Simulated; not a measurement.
## LuSe: convergence with k mesh

Input of the first run (k mesh 2 × 2 × 2); the others differ in this setting and in those tied to it:

File input.yaml:

```yaml
crystal:
  lattice:
    - [0.0, 2.788, 2.788]
    - [2.788, 0.0, 2.788]
    - [2.788, 2.788, 0.0]
  atoms:
    - { symbol: Lu, position: [0.0, 0.0, 0.0] }
    - { symbol: Se, position: [0.5, 0.5, 0.5] }
kpoints:
  mp_grid: { grid: [2, 2, 2] }
scf:
  occupations: { method: fermi_dirac, width: 0.05 }
hamiltonian:
  xc: pbesol
  pseudopotentials: { kind: all_electron, lapw: { basis_error: 0.001 } }
output:
  forces: true
  stress: true
  eigenvalues: true
```

Potentials or basis: all-electron LAPW, scalar-relativistic.

The run is started by

```console
$ dft run input.yaml --threads 1 --pin off --max-ram 3072MiB --backend cpu --events-out ev --progress --plain --runs-dir out
```

Hardware: 1 thread of Arm Neoverse V1, on a shared host.

Task: The values tried are 2 × 2 × 2, 3 × 3 × 3, 4 × 4 × 4, 5 × 5 × 5, 6 × 6 × 6, 8 × 8 × 8, 10 × 10 × 10, 12 × 12 × 12, loosest first. From which on does the pressure stay within 0.1 GPa of the tightest run that finished?

Result: From 10 × 10 × 10 on.

```csv
k mesh,"energy less the tightest run, at zero smearing (meV/atom)",pressure (GPa),SCF cycles,CPU time (s),peak memory (GiB)
2 × 2 × 2,107.48,1.07,9,2.9,0.25
3 × 3 × 3,55.50,0.07,8,3,0.25
4 × 4 × 4,-10.75,-1.10,8,4.4,0.26
5 × 5 × 5,-11.41,-0.97,8,5.2,0.27
6 × 6 × 6,-5.37,-1.15,7,6.5,0.28
8 × 8 × 8,5.56,-1.07,8,12,0.32
10 × 10 × 10,4.55,-1.19,8,19,0.37
12 × 12 × 12,0.00,-1.23,10,30,0.44
```

Not settled before the last step: the energy (to 1 meV/atom). Meshes of other sizes hit other points, so gaps and Fermi surfaces needn't settle smoothly. The tightest run that finished is the yardstick and may itself not be fully converged.

Spin-orbit coupling is left out, which matters for the levels of Lu.
